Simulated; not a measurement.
The system is YSb.

```
Sb Y
1.0
     0.00000    3.09500    3.09500
     3.09500    0.00000    3.09500
     3.09500    3.09500    0.00000
Sb Y
1 1
Direct
  0.00000 0.00000 0.00000
  0.50000 0.50000 0.50000
```

* Program: an electronic-structure code
* Task: relaxation of cell and atoms
* Functional: revPBE
* Potentials or basis: all-electron LAPW, scalar-relativistic
* Basis error allowed: 0.001 eV/atom
* k mesh: 8 × 8 × 8
* Occupations: fermi-dirac, width 0.05 eV
* Spin: no spin polarisation

At the start: volume 29.65 Å³/atom.

Question: Where does the relaxation end?

Answer: Over 4 steps the energy falls by 4.2 meV/atom and the volume is 30.50 Å³/atom (+2.9 %); space group Fm-3m (No. 225, to 0.05 Å).

The path:
```tsv
step	energy change (eV)	largest force (eV/Å)	volume (Å³)
1	0.0000	0.0000	59.29
2	-0.0042	0.0000	62.18
3	-0.0084	0.0000	61.00
4	-0.0084	0.0000	61.00
```

Final structure:
```
Sb Y
1.0
     0.00000    3.12444    3.12444
     3.12444    0.00000    3.12444
     3.12444    3.12444    0.00000
Sb Y
1 1
Cartesian
  0.0000 0.0000 0.0000
  3.1244 3.1244 3.1244
```

The revPBE cell relaxation behind this (2 atoms in its input) took 22 s of wall time on one thread of Arm Neoverse V1, with a peak memory of 0.31 GiB. Command: `dft run input.yaml --threads 1 --pin off --max-ram 3072MiB --backend cpu --events-out ev --progress --plain --runs-dir out`. The host was shared with other jobs. The program was a development build.
